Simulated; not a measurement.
CsBr: the effect of functional

CsBr:

```
Cs Br
1.0
     4.41046    0.00000    0.00000
     0.00000    4.41046    0.00000
     0.00000    0.00000    4.41046
Cs Br
1 1
Cartesian
  0.0000 0.0000 0.0000
  2.2052 2.2052 2.2052
```

The cell comes from a database or a generator and needn't be the stable form of this composition.

The cell isn't the ideal one: volume scaled by 1.06.

Alike in all runs:

* Program: an electronic-structure code
* Task: single point
* Potentials or basis: all-electron LAPW, scalar-relativistic
* Cutoff: 96 eV (chosen from the basis error)
* Basis error allowed: 0.001 eV/atom
* k mesh: 6 × 6 × 6
* Occupations: fermi-dirac, width 0.05 eV
* Spin: no spin polarisation

```csv
functional,gap on the mesh (eV),pressure (GPa)
LDA,?,?
PBEsol,4.03,-1.4
r2SCAN,4.94,-0.8
```

Q: What does the run with functional LDA give?

A: gap on the mesh 3.81 eV; pressure -2.4 GPa.

Caveats: spin-orbit coupling is left out, which moves the levels of the heavy elements.

A k mesh can miss the band edges.

Wall-clock times with 2 atoms in the input: LDA single point, 5.2 s; PBEsol single point, 6.2 s; r2SCAN single point, 9.4 s. They ran on one thread of Intel Xeon at 2.7 GHz. This isn't a like-for-like benchmark. The hosts were shared, so the times are rough. The program was a development build.
